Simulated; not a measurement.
**Ga2AsP: an axial (c/a) deformation path**

This session takes Ga2AsP and sets out to follow an axial (c/a) deformation at fixed volume.

Method: DFT r2SCAN, scalar-relativistic, plane waves, PAW.

## Step 1: The system as given

Symmetry: R3m, No. 160, trigonal system. Conventional cell: a = 3.930 Å, b = 3.930 Å, c = 19.252 Å, α = 90.00°, β = 90.00°, γ = 120.00°. Around Ga (site symmetry 3m) lie 3 P at 2.39 Å and 1 As at 2.45 Å. Around Ga (site symmetry 3m) lie 1 P at 2.36 Å and 3 As at 2.42 Å. P (site symmetry 3m) has 4 Ga at 2.36 to 2.39 Å as nearest neighbours. Around As (site symmetry 3m) lie 4 Ga at 2.42 to 2.45 Å.

Structure file:

```cif
data_structure
_symmetry_space_group_name_H-M 'P 1'
_symmetry_Int_Tables_number 1
_cell_length_a 6.8066
_cell_length_b 6.8066
_cell_length_c 6.8066
_cell_angle_alpha 33.561
_cell_angle_beta 33.561
_cell_angle_gamma 33.561
_cell_volume 85.84
loop_
_atom_site_label
_atom_site_type_symbol
_atom_site_fract_x
_atom_site_fract_y
_atom_site_fract_z
_atom_site_occupancy
Ga1 Ga 0.99756 0.99756 0.99756 1
Ga2 Ga 0.50249 0.50249 0.50249 1
P1 P 0.62502 0.62502 0.62502 1
As1 As 0.12493 0.12493 0.12493 1
```

It goes back to an entry of the Materials Project, which need not be the stable form.

No relaxation comes first: the listed cell is the starting point.

## Step 2: Setting up an axial (c/a) deformation path

At fixed volume and fractional coordinates, lengths along (0.000, 0.000, 1.000) are scaled against those across it; ρ is that ratio over its starting value.

## Step 3: ρ = 0.850

Input file input.yaml:

```yaml
crystal:
  lattice:
    - [2.0745015624, 1.1977140354, 5.7583215899]
    - [-2.0745015624, 1.1977140354, 5.7583215899]
    - [0.0, -2.3954280709, 5.7583215899]
  atoms:
    - { symbol: Ga, position: [0.9975557, 0.9975557, 0.9975557] }
    - { symbol: Ga, position: [0.50249104, 0.50249104, 0.50249104] }
    - { symbol: P, position: [0.62501978, 0.62501978, 0.62501978] }
    - { symbol: As, position: [0.12493347, 0.12493347, 0.12493347] }
basis:
  ecutwfc: 500
kpoints:
  mp_grid: { grid: [12, 12, 12] }
hamiltonian:
  xc: r2scan
scf:
  occupations: { method: gaussian, width: 0.05 }
output:
  forces: true
  stress: true
  eigenvalues: true
```

Run with:

```
dft run input.yaml --threads 1 --pin off --max-ram 2560MiB --backend cpu --events-out ev --progress --plain --runs-dir out
```

## Step 4: Point ρ = 1.200

Changes to input.yaml since step 3:

```diff
@@ -2,5 +2,5 @@
   lattice:
-    - [2.0745015624, 1.1977140354, 5.7583215899]
-    - [-2.0745015624, 1.1977140354, 5.7583215899]
-    - [0.0, -2.3954280709, 5.7583215899]
+    - [1.8492387819, 1.0676585085, 7.2466529423]
+    - [-1.8492387819, 1.0676585085, 7.2466529423]
+    - [0.0, -2.135317017, 7.2466529423]
   atoms:
```

## Step 5: ρ = 0.920

Changes to input.yaml since step 4:

```diff
@@ -2,5 +2,5 @@
   lattice:
-    - [1.8492387819, 1.0676585085, 7.2466529423]
-    - [-1.8492387819, 1.0676585085, 7.2466529423]
-    - [0.0, -2.135317017, 7.2466529423]
+    - [2.0204935375, 1.1665324878, 6.0702771033]
+    - [-2.0204935375, 1.1665324878, 6.0702771033]
+    - [0.0, -2.3330649756, 6.0702771033]
   atoms:
```

## Step 6: Point ρ = 1.100

Changes to input.yaml since step 5:

```diff
@@ -2,5 +2,5 @@
   lattice:
-    - [2.0204935375, 1.1665324878, 6.0702771033]
-    - [-2.0204935375, 1.1665324878, 6.0702771033]
-    - [0.0, -2.3330649756, 6.0702771033]
+    - [1.9036591024, 1.0990780952, 6.8382518021]
+    - [-1.9036591024, 1.0990780952, 6.8382518021]
+    - [0.0, -2.1981561904, 6.8382518021]
   atoms:
@@ -22 +22,5 @@
   eigenvalues: true
+  write_density: true
+  write_potential: true
+  elf: true
+  volumetric_format: npy
```

## Step 7: Point ρ = 0.960

Changes to input.yaml since step 6:

```diff
@@ -2,5 +2,5 @@
   lattice:
-    - [1.9036591024, 1.0990780952, 6.8382518021]
-    - [-1.9036591024, 1.0990780952, 6.8382518021]
-    - [0.0, -2.1981561904, 6.8382518021]
+    - [1.9920320909, 1.1501002639, 6.2449761942]
+    - [-1.9920320909, 1.1501002639, 6.2449761942]
+    - [0.0, -2.3002005279, 6.2449761942]
   atoms:
@@ -22,5 +22 @@
   eigenvalues: true
-  write_density: true
-  write_potential: true
-  elf: true
-  volumetric_format: npy
```

## Step 8: ρ = 1.050

Changes to input.yaml since step 7:

```diff
@@ -2,5 +2,5 @@
   lattice:
-    - [1.9920320909, 1.1501002639, 6.2449761942]
-    - [-1.9920320909, 1.1501002639, 6.2449761942]
-    - [0.0, -2.3002005279, 6.2449761942]
+    - [1.9334085811, 1.1162539647, 6.6294296226]
+    - [-1.9334085811, 1.1162539647, 6.6294296226]
+    - [0.0, -2.2325079295, 6.6294296225]
   atoms:
```

(Steps that only read results are left out.)

Before running it: what results should come out? Wanted: highest point.

**Answer**, as computed:

| quantity | value |
| --- | --- |
| highest point | 235.6 meV/atom at ρ = 0.850 |

**Reading.** No sampled point lies below the undisturbed cell. No further minimum shows among the sampled points. The gap on the mesh, 1.46 eV at the start, reads zero at ρ = 1.200.

Timing: 6 of the runs behind this (r2SCAN single point; inputs of 4 atoms) needed 39 to 52 s of wall time each (median 42 s), on one thread of Intel Xeon 6975P-C (Granite Rapids). The hosts were shared, so the times are rough. The program was a development build.
